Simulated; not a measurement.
CrAgO2:

```
Ag Cr O
1.0
     1.49250    0.86170    6.17000
    -1.49250    0.86170    6.17000
     0.00000   -1.72339    6.17000
Ag Cr O
1 1 2
Direct
  0.00000 0.00000 0.00000
  0.50000 0.50000 0.50000
  0.88810 0.88810 0.88810
  0.11190 0.11190 0.11190
```

* Program: an electronic-structure code
* Task: single point
* Functional: PBE
* Potentials or basis: built-in PAW
* Cutoff: 420 eV (not typed: the program's choice for these potentials)
* k mesh: 10 × 10 × 10
* Occupations: fermi-dirac, width 0.05 eV
* Spin: collinear spin, ferromagnetic start
* Starting moments: [0.0, 3.0, 0.0, 0.0] μB

On this cell: pressure 4.2 GPa; largest force 0.596 eV/Å; net moment 3.00 μB per cell; site moments Ag +0.02; Cr +2.40; O +0.01 μB; band gap on the k mesh 0.62 eV, indirect (least direct gap 0.97 eV).

The same run follows on a disturbed copy (atoms moved at random, drawn with an rms of 0.05 Å):

```
CELL_PARAMETERS angstrom
1.49250 0.86170 6.17000
-1.49250 0.86170 6.17000
0.00000 -1.72339 6.17000
ATOMIC_POSITIONS crystal
Ag 0.01574 0.97568 0.00447
Cr 0.49167 0.49621 0.51005
O 0.88017 0.89371 0.89005
O 0.10871 0.11381 0.10817
```

Question: What does the disturbed cell give?

Answer: The energy moves by +8.4 meV/atom; pressure 3.9 GPa; largest force 0.987 eV/Å; net moment 3.00 μB per cell; site moments Ag +0.01; Cr +2.39; O +0.01 μB; band gap on the k mesh 0.70 eV, indirect (least direct gap 0.98 eV).

Forces in eV/Å, atoms in the order of the input:
```
Ag  -0.101  0.032  0.210
Cr  -0.133  0.391 -0.116
O    0.182 -0.155 -0.958
O    0.051 -0.268  0.864
```

Stress tensor (GPa, compression positive):
```
 2.39 -0.17  0.49
-0.17  2.72  0.38
 0.49  0.38  6.69
```

Caveats: a cell with one magnetic atom can't hold antiferromagnetic order, which such compounds often take.

A k mesh can miss the band edges.

Time and hardware: of two timed runs behind this (PBE single point; inputs of 4 atoms), the shorter took 20 s of wall time and the longer 3.5 min, on one thread of Intel Xeon at 2.3 GHz. Launch command: `dft run input.yaml --threads 1 --pin off --max-ram 3584MiB --backend cpu --events-out ev --progress --plain --runs-dir out`. The hosts were shared, so the times are rough. The program was a development build.
